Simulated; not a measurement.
## Ga2AsP: the effect of functional

Ga2AsP:

```
As Ga P
1.0
     1.96511    1.13456    6.41726
    -1.96511    1.13456    6.41726
     0.00000   -2.26911    6.41726
As Ga P
1 2 1
Direct
  0.87507 0.87507 0.87507
  0.49751 0.49751 0.49751
  0.00244 0.00244 0.00244
  0.37498 0.37498 0.37498
```

The cell comes from a database or a generator and needn't be the stable form of this composition.

Alike in all runs:

- Program: an electronic-structure code
- Task: projected density of states
- Potentials or basis: built-in PAW
- k mesh: 5 × 5 × 5
- Occupations: fermi-dirac, width 0.05 eV
- Spin: no spin polarisation

```csv
functional,cutoff,gap on the mesh (eV),pressure (GPa),largest force (eV/Å)
LDA,420 eV (not typed: the program's choice for these potentials),0.79,-2.5,0.01
PBEsol,420 eV (not typed: the program's choice for these potentials),0.92,-0.4,0.02
r2SCAN,500 eV (not typed: the program's choice for these potentials),1.46,0.1,0.02
HSE06,420 eV (not typed: the program's choice for these potentials),?,?,?
PBE0,420 eV (not typed: the program's choice for these potentials),2.50,0.5,0.02
r2SCAN0,500 eV (not typed: the program's choice for these potentials),2.75,-1.0,0.04
```

**Question.** What does the run with functional HSE06 give?

**Answer.** gap on the mesh 1.87 eV; pressure 0.7 GPa; largest force 0.03 eV/Å.

Caveats: odd divisions of the mesh miss points on the zone boundary, where band edges often lie, so the gap on the mesh can be too wide; the PAW data sets come from PBE, with cores solved anew for the run's functional, which leaves a small shift of forces and pressure; the density of states is complete only up to the lowest level of the last band computed; the thresholds are loose for stress (some runs).

A k mesh can miss the band edges.

Time and hardware: 6 timed runs behind this (inputs of 4 atoms) needed 8.2 s to 2.3 min of wall time each (median 51 s), on 2 threads of Intel Xeon Platinum 8488C (Sapphire Rapids). Launch command: `dft run input.yaml --threads 2 --pin off --max-ram 5632MiB --backend cpu --events-out ev --progress --plain --runs-dir out`. The hosts were shared, and the program was a development build.
